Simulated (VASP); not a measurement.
AlRh:

```
CELL_PARAMETERS angstrom
2.97732 0.00000 0.00000
0.00000 2.97732 0.00000
0.00000 0.00000 2.97732
ATOMIC_POSITIONS crystal
Rh 0.50000 0.50000 0.50000
Al 0.00000 0.00000 0.00000
```

The cell comes from a database or a generator and needn't be the stable form of this composition.

Base run:

* Program: VASP 6.6.1
* Functional: SCAN
* Potentials or basis: VASP PAW PBE potentials, release 64 (Rh_pv, Al)
* Cutoff: 520 eV
* k mesh: 9 × 9 × 9
* Occupations: fermi-dirac, width 0.05 eV
* Spin: no spin polarisation

Its results: pressure -4.0 GPa.

Question: After a change of settings the same cell gave: pressure 0.1 GPa. Which change was it?
A. functional from SCAN to r2SCAN
B. functional from SCAN to RPBE; further incar settings from ALGO = Normal; EDIFF = 1e-07 to ALGO = Fast; EDIFF = 1e-07
C. functional from SCAN to BLYP; further incar settings from ALGO = Normal; EDIFF = 1e-07 to ALGO = Fast; EDIFF = 1e-07
D. functional from SCAN to AM05; further incar settings from ALGO = Normal; EDIFF = 1e-07 to ALGO = Fast; EDIFF = 1e-07

Answer: A.

Caveats: the PAW data sets were made with another functional, which shifts forces and pressure a little.

Runs at the PBE level aren't shown here.

Cost: 10 timed runs behind this (inputs of 2 atoms) needed 16 to 67 s of wall time each (median 22 s), on one MPI rank of AMD EPYC 9R45 (Zen 5). Among them: RPBE band structure, 16 s; AM05 band structure, 18 s; SCAN band structure, 66 s; r2SCAN band structure, 67 s. The times give a sense of scale, and aren't a controlled comparison. The hosts were shared, so the times are rough.
